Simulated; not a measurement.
**Relaxing caesium (bcc)**

Method: DFT, LDA (PW92), plane waves (420 eV) with PAW, scalar-relativistic. (PAW data from PBE, frozen cores regenerated.)

k-point mesh 8×8×8, Fermi-Dirac smearing 0.1 eV, no spin polarisation. Cell and atoms relax.

Starting structure:

```
Cs
1.0
    -3.02250    3.02250    3.02250
     3.02250   -3.02250    3.02250
     3.02250    3.02250   -3.02250
Cs
1
Direct
  0.00000 0.00000 0.00000
```

Task: What cell does the relaxation end in?

Result: Im-3m with a = 5.768 Å; 95.96 Å³ per atom against 110.45 at the start (-13.1 %).

Task: How much energy does the relaxation gain?

Result: 14.1 meV per atom.

Time and hardware: the run behind this needed 11 s of wall time on one thread (processor not recorded). The program was a development build.
